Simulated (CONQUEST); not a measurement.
A run of CONQUEST 1.3:

Contents of Conquest_input:

```
IO.Title MnRh
IO.Coordinates coords.dat
IO.FractionalAtomicCoords T
IO.Iprint 2
IO.Iprint_init 1
General.NumberOfSpecies 2
General.PseudopotentialType hamann
AtomMove.TypeOfRun static
AtomMove.FullStress T
Grid.GridCutoff 150
DM.SolutionMethod diagon
Diag.MPMesh T
Diag.GammaCentred T
Diag.MPMeshX 6
Diag.MPMeshY 6
Diag.MPMeshZ 6
Diag.kT 0.00099223
minE.SCTolerance 1e-6
SC.MaxIters 100
IO.AtomChargeOutput T
Spin.SpinPolarised T
Spin.FixSpin F
SC.LinearMixingFactor 0.3
SC.MaxPulay 8
IO.DumpChargeDensity T
%block ChemicalSpeciesLabel
1 102.910 Rh
2 54.940 Mn
%endblock
%block Rh
Atom.SpinNeUp 8.8000
Atom.SpinNeDn 8.2000
%endblock
%block Mn
Atom.SpinNeUp 6.5000
Atom.SpinNeDn 8.5000
%endblock
```

Contents of coords.dat:

```
    5.7523263234     0.0000000000     0.0000000000
    0.0000000000     5.7523263234     0.0000000000
    0.0000000000     0.0000000000     5.7523263234
2
  0.5000000000   0.5000000000   0.5000000000 1 T T T
  0.0000000000   0.0000000000   0.0000000000 2 T T T
```

Potentials or basis: PseudoDojo NC LDA, SZP, grid cutoff 150 Ha.

Command:

```console
$ Conquest
```

Hardware: 1 thread of AMD EPYC 9R45 96-Core Processor (Zen 5) (shared host).

Problem. Estimate the wall time of this run.

Solution. It took 82 s on 1 thread of AMD EPYC 9R45 96-Core Processor (Zen 5), with other jobs on the host, peak memory 0.44 GiB. Counts: scf iterations 27, k points 112, basis 26.
